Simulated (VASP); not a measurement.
TiSe2:

```
CELL_PARAMETERS angstrom
3.53600 0.00000 0.00000
-1.76800 3.06227 0.00000
0.00000 0.00000 6.00400
ATOMIC_POSITIONS crystal
Se 0.66667 0.33333 0.74480
Se 0.33333 0.66667 0.25520
Ti 0.00000 0.00000 0.00000
```

* Program: VASP 6.6.1
* Task: relaxation of cell and atoms
* Functional: PBE
* Potentials or basis: VASP PAW PBE potentials, release 64 (Se_GW, Ti_sv_GW)
* Cutoff: 630 eV
* k mesh: 9 × 9 × 5
* Occupations: fermi-dirac, width 0.05 eV
* Spin: no spin polarisation

At the start: pressure 1.2 GPa; volume 21.67 Å³/atom.

Q: How do energy, volume and symmetry change on relaxing?

A: Over 25 steps the energy falls by 6.0 meV/atom and the volume is 23.27 Å³/atom (+7.4 %); space group P-3m1 (No. 164, to 0.05 Å).

Step by step:
```tsv
step	energy change (eV)	largest force (eV/Å)	pressure (GPa)	volume (Å³)
1	0.0000	0.0797	1.22	65.01
2	-0.0023	0.2356	-0.92	66.58
3	-0.0044	0.1086	-0.07	65.93
4	-0.0062	0.1064	-0.01	66.05
5	-0.0097	0.1017	0.20	66.39
6	-0.0099	0.0884	0.67	67.04
7	-0.0109	0.0920	0.45	66.74
8	-0.0123	0.0997	0.30	67.10
9	-0.0151	0.1197	-0.18	68.19
10	-0.0148	0.1598	-1.01	70.38
11	-0.0159	0.1345	-0.55	69.14
12	-0.0173	0.0705	-0.27	69.31
13	-0.0178	0.0307	0.13	69.58
14	-0.0179	0.0075	0.03	69.51
15	-0.0179	0.0055	0.01	69.51
16	-0.0177	0.0330	-0.13	69.41
17	-0.0179	0.0020	0.01	69.50
18	-0.0179	0.0022	0.00	69.51
19	-0.0179	0.0012	0.02	69.55
20	-0.0179	0.0011	0.05	69.63
21	-0.0180	0.0123	-0.04	69.75
22	-0.0180	0.0091	-0.01	69.71
23	-0.0180	0.0057	-0.01	69.76
24	-0.0180	0.0015	-0.02	69.85
25	-0.0180	0.0012	-0.02	69.81
```

Final structure:
```
Se Ti
1.0
     3.53774    0.00000    0.00000
    -1.76887    3.06377    0.00000
     0.00000    0.00000    6.44095
Se Ti
2 1
Cartesian
  1.7689 1.0213 4.8934
  0.0000 2.0425 1.5476
  0.0000 0.0000 0.0000
```

Caveat: this functional lacks dispersion, which binds the layers, so the pressure and a relaxed spacing across them are unreliable.

The PBE cell relaxation behind this (3 atoms in its input) took 15 min of wall time on one MPI rank of Intel Xeon Platinum 8375C (Ice Lake). Launch command: `mpirun -np 1 vasp_std > vasp.out`. The host was shared with other jobs, which can slow a run.
